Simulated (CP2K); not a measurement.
The system is FeSi2 (Linzhiite).

```
Fe Si
1.0
     2.68400    0.00000    0.00000
     0.00000    2.68400    0.00000
     0.00000    0.00000    5.12800
Fe Si
1 2
Direct
  0.00000 0.00000 0.00000
  0.50000 0.50000 0.73000
  0.50000 0.50000 0.27000
```

- Program: CP2K 2026.2
- Task: single point
- Functional: PBE
- Potentials or basis: POTENTIAL_UZH Fe GTH-PBE-q16, Si GTH-PBE-q4; TZVP-MOLOPT-PBE-GTH basis
- Density cutoff: 6803 eV
- k mesh: 10 × 10 × 5
- Occupations: fermi-dirac, width 0.05 eV
- Spin: collinear spin, ferromagnetic start
- Starting moments: [3.0, 0.0, 0.0] μB

On this cell: pressure 4.2 GPa; largest force 0.513 eV/Å; net moment 0.14 μB per cell; site moments Fe +0.13; Si +0.00 μB.

The same run follows on a disturbed copy (atoms moved at random, drawn with an rms of 0.05 Å):

```
Fe Si
1.0
     2.68400    0.00000    0.00000
     0.00000    2.68400    0.00000
     0.00000    0.00000    5.12800
Fe Si
1 2
Direct
  0.98344 0.99065 0.99585
  0.51457 0.50864 0.73336
  0.48950 0.48977 0.26766
```

**Question.** What changes?

**Answer.** The energy moves by +17.2 meV/atom; pressure 5.3 GPa; largest force 1.347 eV/Å; net moment 0.15 μB per cell; site moments Fe +0.14; Si +0.00 μB.

Forces in eV/Å, atoms in the order of the input:
```
Fe   0.543  0.221  0.396
Si  -0.488 -0.296 -1.220
Si  -0.022  0.048  0.792
```

Stress tensor (GPa, compression positive):
```
6.39 0.38 1.88
0.38 6.50 1.37
1.88 1.37 3.06
```

Caveats: the basis of atomic orbitals isn't converged, which shifts pressures, moduli and gaps.

Cost: of two timed runs behind this (PBE single point; inputs of 3 atoms), the shorter took 2.7 min of wall time and the longer 3.9 min, on 2 threads of Arm Neoverse V2. Launch command: `OMP_NUM_THREADS=2 cp2k.psmp -i fesi2_scf.inp -o fesi2_scf.out`. The hosts were shared with other jobs.
